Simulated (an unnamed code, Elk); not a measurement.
# Do Elk and the unnamed code agree on LiPt (P-6m2)?

```xyz
2
Lattice="2.7280 0.0000 0.0000 -1.3640 2.3625 0.0000 0.0000 0.0000 4.2260" Properties=species:S:1:pos:R:3 pbc="T T T"
Li    0.0000    0.0000    2.1130
Pt    1.3640    0.7875    0.0000
```

Cell and positions are as listed in the database, not relaxed. Both programs use LDA, scalar-relativistic bands, a 12×12×6 mesh for the density and a 20×20×12 mesh for the levels. Elk 11.2.3 with local patches: APW+lo, RKmax 7.5, extra and conduction local orbitals on the fine mesh. The unnamed code: LAPW with a basis error target of 1 meV/atom.

Task: How do the interband spectra along x compare, as means of ε₂ over windows of 3 eV (independent particles; Gaussian lines of σ = 0.15 eV in the unnamed code, Lorentzian lines of half width 0.19 eV in Elk)?

Result: 

```json
{"window (eV)": "3 to 6", "Elk": "5.53", "unnamed code": "5.59", "unnamed code/Elk": "1.01"}
{"window (eV)": "6 to 9", "Elk": "3.70", "unnamed code": "3.76", "unnamed code/Elk": "1.02"}
{"window (eV)": "9 to 12", "Elk": "2.06", "unnamed code": "2.02", "unnamed code/Elk": "0.98"}
{"window (eV)": "12 to 15", "Elk": "1.40", "unnamed code": "1.35", "unnamed code/Elk": "0.96"}
{"window (eV)": "15 to 18", "Elk": "1.89", "unnamed code": "1.93", "unnamed code/Elk": "1.02"}
{"window (eV)": "18 to 21", "Elk": "1.87", "unnamed code": "1.92", "unnamed code/Elk": "1.03"}
{"window (eV)": "21 to 24", "Elk": "0.97", "unnamed code": "0.93", "unnamed code/Elk": "0.96"}
```

Lorentzian tails move some weight between windows, most of all next to a gap or a strong peak.

Task: And the Drude plasma energy along x?

Result: Elk's sum at the mesh points (smearing 0.19 eV) gives 7.96 eV, the unnamed code's at the mesh points (smearing 0.027 eV) 9.26 eV, and a sum over the unnamed code's slopes with each state quadratic over its cell 7.83 eV. Sums at mesh points hang on mesh and smearing, so their spread is mostly sampling and not basis.

Known limits: no spin-orbit coupling on heavy atoms; these sums move with the mesh, by several per cent and more for small sheets.

Wall times with 2 atoms in the input: LDA band structure in the unnamed code, 5.1 min on one thread of Arm Neoverse V1. Each time covers all that its run computed. The hosts were shared with other jobs. The unnamed code was a development build.
